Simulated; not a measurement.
# Bands of ZnCl$_{2}$

```
CELL_PARAMETERS angstrom
-2.69900 2.69900 5.16500
2.69900 -2.69900 5.16500
2.69900 2.69900 -5.16500
ATOMIC_POSITIONS crystal
Zn 0.00000 0.00000 0.00000
Zn 0.75000 0.25000 0.50000
Cl 0.37500 0.37500 0.50000
Cl 0.62500 0.12500 0.00000
Cl 0.87500 0.87500 0.50000
Cl 0.12500 0.62500 0.00000
```

Atoms are numbered in the order listed.

Conventional cell: a = 5.398 Å, b = 5.398 Å, c = 10.330 Å, α = 90.00°, β = 90.00°, γ = 90.00°. Around Zn (atom 1) lie 4 Cl at 2.30 Å. Around Cl (atom 3) lie 2 Zn at 2.30 Å.

The cell is COD entry 1538449, as deposited and not checked against the literature; nothing was relaxed. Its inner coordinates are ideal values, not refined ones.

Level of theory: DFT, PBE, all-electron LAPW, scalar-relativistic.

Settings: a Γ-centred 5×5×6 k mesh, Fermi–Dirac smearing of 0.03 eV, basis error target 0.5 meV/atom, no spin polarisation; this mesh doesn't keep the crystal's whole symmetry, which leaves small spurious terms.

Points in fractions of the reciprocal vectors of this cell: Γ (0, 0, 0), X (0, 0, 0.5), P (0.25, 0.25, 0.25), N (0, 0.5, 0), M (0.5, 0.5, -0.5), S (0.318, 0.682, -0.318), S0 (-0.318, 0.318, 0.318). The path joins them by straight lines in the order Γ–X–P–N–Γ–M–S–S0–Γ; legs that retrace an earlier one aren't tabulated. Energies are in eV from the top of the valence band.

**Question.** Is there a gap, and where are the band edges?

**Answer.** 3.91 eV, direct at Γ.

**Question.** List the levels between -8 and 6 eV at the symmetry points.

**Answer.** 
Γ: -5.25, -5.13 (×2), -4.99, -4.90, -4.78, -4.71, -4.71 (×2), -4.65, -4.14, -2.77, -2.13 (×2), -1.85 (×2), -1.38, -1.04 (×2), -0.06 (×2), 0.00, 3.91
X: -5.18 (×2), -5.05 (×2), -4.85 (×2), -4.76 (×2), -4.68 (×2), -3.88 (×2), -2.32 (×2), -1.49 (×2), -0.76 (×2), -0.43 (×2), -0.30 (×2), 5.29 (×2)
P: -5.18 (×2), -5.05 (×2), -4.85 (×2), -4.78 (×2), -4.68 (×2), -3.82 (×2), -2.52 (×2), -1.02 (×2), -1.00 (×2), -0.41 (×4), 5.33 (×2)
N: -5.21, -5.16, -5.11, -5.08, -4.90, -4.86, -4.77, -4.72, -4.72, -4.66, -3.82, -3.11, -2.41, -1.89, -1.55, -1.40, -1.28, -1.16, -0.69, -0.61, -0.44, -0.32, 5.38
M: -5.20 (×2), -5.08 (×2), -4.96 (×2), -4.83 (×2), -4.69 (×2), -3.39 (×2), -1.69 (×2), -1.36 (×2), -1.10 (×2), -0.86 (×2), -0.47 (×2), 5.47 (×2)
S: -5.20, -5.18, -5.11, -5.06, -4.93, -4.86, -4.84, -4.76, -4.73, -4.68, -3.59, -3.22, -2.11, -1.78, -1.63, -1.55, -1.20, -1.07, -0.87, -0.64, -0.43, -0.28, 5.49, 5.97
S0: -5.20, -5.18, -5.11, -5.06, -4.93, -4.86, -4.84, -4.76, -4.73, -4.68, -3.59, -3.22, -2.11, -1.78, -1.63, -1.55, -1.20, -1.07, -0.87, -0.64, -0.43, -0.28, 5.49, 5.97

Kohn–Sham gaps of semilocal functionals usually fall short of measured ones.

Cost: the run behind this (6 atoms in its input) took 1.9 min of wall time on 2 threads (processor not recorded). The program was a development build.
